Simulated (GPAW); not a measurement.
Runs of GPAW 26.7.0 on ZnO (zincite). It takes space group P6_3mc (No. 186, hexagonal). The conventional cell has a = 3.249 Å, b = 3.249 Å, c = 5.206 Å, α = 90.00°, β = 90.00°, γ = 120.00°. Zn (site symmetry 3m) is surrounded by 4 O at 1.97 to 1.98 Å. Around O (site symmetry 3m) lie 4 Zn at 1.97 to 1.98 Å. 

```tsv
level	k mesh	fmax	eigensolver	gap on the mesh (eV)	pressure (GPa)	relaxed volume (Å³/atom)	largest force (eV/Å)
PBEsol+D3	6 × 6 × 4	0.02 eV/Å	-	0.72	0.0	11.65	-
PBEsol	6 × 6 × 4	0.02 eV/Å	-	0.70	0.0	(a)	-
BLYP	6 × 6 × 3	0.05 eV/Å	davidson	0.84	0.1	12.54	0.04
PBEsol+D3(BJ)+ATM	6 × 6 × 4	0.02 eV/Å	-	0.72	-0.1	(b)	-
PBEsol+D3(BJ)	6 × 6 × 4	0.02 eV/Å	-	0.72	-0.1	11.57	0.01
```

Alike in all rows: task relaxation of cell and atoms; potentials or basis PAW data sets generated in the run's folder for this functional, pw; no spin polarisation; cell relaxed; cutoff (eV) 800; smearing fermi-dirac 0.05 eV.

Fill in the values left out.

(a) 11.77; (b) 11.61.

Caveats: the real-space grid changes only in steps as the cell moves.

Timing: 5 timed runs behind this (inputs of 4 atoms) took 2.4 to 3.3 min of wall time each (median 2.6 min), on one thread of Arm Neoverse V2 or Intel Xeon Platinum 8175M (Skylake/Cascade Lake). The hosts were shared with other jobs, which can slow a run.
